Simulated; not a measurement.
Crystal: GePd.

```
Pd Ge
1.0
     5.78200    0.00000    0.00000
     0.00000    3.48100    0.00000
     0.00000    0.00000    6.25900
Pd Ge
4 4
Cartesian
  2.8621 2.6107 2.0905
  2.9199 0.8702 4.1685
  0.0289 0.8702 5.2200
  5.7531 2.6107 1.0390
  1.7924 2.6107 5.7896
  3.9896 0.8702 0.4694
  1.0986 0.8702 2.6601
  4.6834 2.6107 3.5989
```

A run of the program on this cell left the log below. Logs are shortened: lines on timing, memory, paths and dates and some standing lists are left out, and cuts for length are marked.

```text
Warning: RAYON_NUM_THREADS=4 ignored (pool sized by the plan → 4); use --threads N
Engine: dft, x86_64-unknown-linux-gnu
Pseudopotentials: kind: paw
Pseudopotential: Pd, paw, valence charge 18, recommended cutoff 420 eV (normal), Pd.paw
Pseudopotential: Ge, paw, valence charge 14, recommended cutoff 420 eV (normal), Ge.paw
Functional definition: PBEsol
  exchange = pbesol_x
  correlation = pbesol_c
Crystal: 8 atoms, lattice volume = 125.976 Å³
Basis set: ecut = 420 eV, 2453 PW (Γ), exchange–correlation on 80×48×90 points (8 copies of the dense FFT grid, shifted against one another)
[... 147 lines left out ...]
  k-point 1: bands = ["-68.8579", "-68.8538", "-68.8497", "-68.8457", "-34.6811", "-34.6739", "-34.6719", "-34.6709", "-34.6087", "-34.6075", "-34.5952", "-34.5930", "-34.5876", "-34.5865", "-34.5626", "-34.5559", "-8.5637", "-8.5609", "-8.5501", "-8.5456", "-8.5186", "-8.5160", "-8.5126", "-8.5103", "-8.5102", "-8.5061", "-8.5042", "-8.4971", "-8.4971", "-8.4926", "-8.4847", "-8.4827", "-8.4826", "-8.4781", "-8.4775", "-8.4725", "4.1809", "5.9267", "7.3307", "7.8099", "9.6381", "10.7448", "11.0548", "11.4261", "11.4924", "11.5225", "11.5492", "11.5568", "11.9963", "12.2147", "12.2206", "12.4681", "12.5897", "13.0228", "13.0677", "13.2048", "13.3771", "13.4693", "13.5535", "13.6773", "14.3383", "14.5301", "14.9978", "16.6265", "17.1377", "17.2470", "19.5843", "19.8613", "20.2115", "20.3462", "21.0196", "22.4474", "22.7105", "22.9362", "23.4012", "24.3505", "24.5996"]
  k-point 2: bands = ["-68.8570", "-68.8556", "-68.8480", "-68.8466", "-34.6785", "-34.6753", "-34.6721", "-34.6712", "-34.6088", "-34.6083", "-34.5927", "-34.5912", "-34.5899", "-34.5888", "-34.5602", "-34.5577", "-8.5626", "-8.5615", "-8.5485", "-8.5468", "-8.5171", "-8.5160", "-8.5115", "-8.5112", "-8.5099", "-8.5068", "-8.5030", "-8.4997", "-8.4968", "-8.4951", "-8.4833", "-8.4825", "-8.4811", "-8.4797", "-8.4760", "-8.4738", "4.5993", "5.2304", "7.5576", "7.7136", "9.8705", "10.5267", "11.2234", "11.2351", "11.5721", "11.5943", "11.6148", "11.6182", "12.0032", "12.2116", "12.3022", "12.3433", "12.6091", "12.8502", "13.0960", "13.1547", "13.2834", "13.4040", "13.4874", "13.8470", "14.1958", "14.4964", "15.4525", "16.5075", "17.5514", "18.0280", "18.6136", "19.1163", "20.0692", "20.5969", "21.6631", "22.1600", "22.8204", "23.1852", "23.9464", "24.1745", "24.2455"]
  k-point 44: bands = ["-68.8522", "-68.8522", "-68.8504", "-68.8504", "-34.6597", "-34.6597", "-34.6536", "-34.6536", "-34.6380", "-34.6380", "-34.6171", "-34.6171", "-34.5777", "-34.5777", "-34.5753", "-34.5753", "-8.5494", "-8.5494", "-8.5489", "-8.5489", "-8.5202", "-8.5202", "-8.5167", "-8.5167", "-8.5012", "-8.5012", "-8.4988", "-8.4988", "-8.4833", "-8.4833", "-8.4825", "-8.4825", "-8.4767", "-8.4767", "-8.4761", "-8.4761", "7.0422", "7.0422", "7.1870", "7.1870", "10.0845", "10.0845", "10.5660", "10.5660", "11.5660", "11.5660", "11.7550", "11.7550", "12.1299", "12.1299", "12.3406", "12.3406", "12.8982", "12.8982", "13.2086", "13.2086", "13.5416", "13.5416", "13.6799", "13.6799", "14.1261", "14.1261", "14.1864", "14.1864", "17.9319", "17.9319", "18.7217", "18.7217", "19.3611", "19.3611", "20.2757", "20.2757", "21.2730", "21.2730", "22.4714", "22.4714", "23.7839"]
--- Relaxed structure (6 steps of the walk, 6 accepted, 1 SCFs on fresh bases) ---
  F+E_penalty+E_count = -44644.66561796 eV   max|allowed force component| = 6.885e-4 eV/Å   (the final SCF, on the basis selected at the relaxed cell)
  cell:  # Å, volume = 126.6532 Å³
    - [5.790597720317797, 1.8170511304350889e-32, -2.2880218143720952e-32]
    - [1.1650903342921943e-32, 3.4894569237683353, 1.1178547489321463e-33]
    - [-2.524870448933743e-32, 2.0099548616967263e-33, 6.268085117029618]
  atoms:
    - { symbol: Pd, position: [0.49500216829040056, 0.7499999999999999, 0.31022342230791106] }
    - { symbol: Pd, position: [0.5049978317095994, 0.24999999999999997, 0.6897765776920891] }
    - { symbol: Pd, position: [0.004997831709599429, 0.24999999999999997, 0.8102234223079109] }
    - { symbol: Pd, position: [0.9950021682904004, 0.7499999999999999, 0.18977657769208905] }
    - { symbol: Ge, position: [0.31449243266967924, 0.7499999999999999, 0.9236437609710509] }
    - { symbol: Ge, position: [0.6855075673303207, 0.24999999999999997, 0.0763562390289492] }
    - { symbol: Ge, position: [0.18550756733032078, 0.24999999999999997, 0.42364376097105083] }
    - { symbol: Ge, position: [0.8144924326696793, 0.7499999999999999, 0.5763562390289492] }
```

Problem. Write the input and the command behind it.

Solution. Relaxation of cell and atoms with PBEsol, no spin polarisation. The files as run (others can give the same):

input.yaml
```yaml
crystal:
  lattice:
    - [5.782, 0.0, 0.0]
    - [0.0, 3.481, 0.0]
    - [0.0, 0.0, 6.259]
  atoms:
    - { symbol: Pd, position: [0.495, 0.75, 0.334] }
    - { symbol: Pd, position: [0.505, 0.25, 0.666] }
    - { symbol: Pd, position: [0.005, 0.25, 0.834] }
    - { symbol: Pd, position: [0.995, 0.75, 0.166] }
    - { symbol: Ge, position: [0.31, 0.75, 0.925] }
    - { symbol: Ge, position: [0.69, 0.25, 0.075] }
    - { symbol: Ge, position: [0.19, 0.25, 0.425] }
    - { symbol: Ge, position: [0.81, 0.75, 0.575] }
hamiltonian:
  xc: pbesol
  pseudopotentials: { kind: paw }
kpoints:
  mp_grid: { grid: [5, 8, 5] }
scf:
  occupations: { method: fermi_dirac, width: 0.05 }
output:
  forces: true
  stress: true
  eigenvalues: true
relax:
  f_tol: 0.01
  max_steps: 40
  cell: { stress_tol: 0.05 }
```

Potentials or basis: built-in PAW.
Command:
```sh
$ dft run input.yaml --threads 4 --pin off --max-ram 11264MiB --backend cpu --events-out ev --progress --plain --runs-dir out
```

Caveat: the plane-wave basis is chosen anew once the cell has moved, so the energies of steps on either side of that aren't comparable; the PAW data sets come from PBE, with cores solved anew for the run's functional, which leaves a small shift of forces and pressure.

The PBEsol cell relaxation behind this (8 atoms in its input) needed 25 s of wall time on 4 threads of Intel Xeon 6975P-C (Granite Rapids), with a peak memory of 0.82 GiB. The host was shared, so the time is rough. The program was a development build.
